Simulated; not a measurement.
SnS2 (Berndtite-2T):

```
CELL_PARAMETERS angstrom
3.63900 0.00000 0.00000
-1.81950 3.15147 0.00000
0.00000 0.00000 5.86800
ATOMIC_POSITIONS crystal
Sn 0.00000 0.00000 0.00000
S 0.66667 0.33333 0.75000
S 0.33333 0.66667 0.25000
```

- Program: an electronic-structure code
- Task: relaxation of cell and atoms
- Functional: PBE
- Dispersion: D4
- Potentials or basis: built-in PAW
- Cutoff: 420 eV (not typed: the program's choice for these potentials)
- k mesh: 8 × 8 × 5
- Occupations: fermi-dirac, width 0.05 eV
- Spin: no spin polarisation

At the start: volume 22.43 Å³/atom.

Question: Where does the relaxation end?

Answer: It ends after 5 steps and the volume is 22.55 Å³/atom (+0.5 %); space group P-3m1 (No. 164, to 0.05 Å).

Step by step:
| step | energy change (eV) | largest force (eV/Å) | volume (Å³) |
| --- | --- | --- | --- |
| 1 | 0.0000 | 0.2578 | 67.30 |
| 2 | -0.0057 | 0.2107 | 67.82 |
| 3 | -0.0092 | 0.0155 | 68.22 |
| 4 | -0.0099 | 0.0025 | 67.65 |
| 5 | -0.0100 | 0.0025 | 67.65 |

Final structure:
```
Sn S
1.0
     3.66807    0.00000    0.00000
    -1.83404    3.17664    0.00000
     0.00000    0.00000    5.80541
Sn S
1 2
Direct
  0.00000 0.00000 0.00000
  0.66667 0.33333 0.74538
  0.33333 0.66667 0.25462
```

Caveat: the plane-wave basis is chosen anew once the cell has moved, so the energies of steps on either side of that aren't comparable.

Run time: the PBE+D4 cell relaxation behind this (3 atoms in its input) took 21 s of wall time on 2 threads of Intel Xeon at 2.5 GHz (Skylake/Cascade Lake), with a peak memory of 0.39 GiB. Launch command: `dft run input.yaml --threads 2 --pin off --max-ram 5632MiB --backend cpu --events-out ev --progress --plain --runs-dir out`. The host was shared, so the time is rough. The program was a development build.
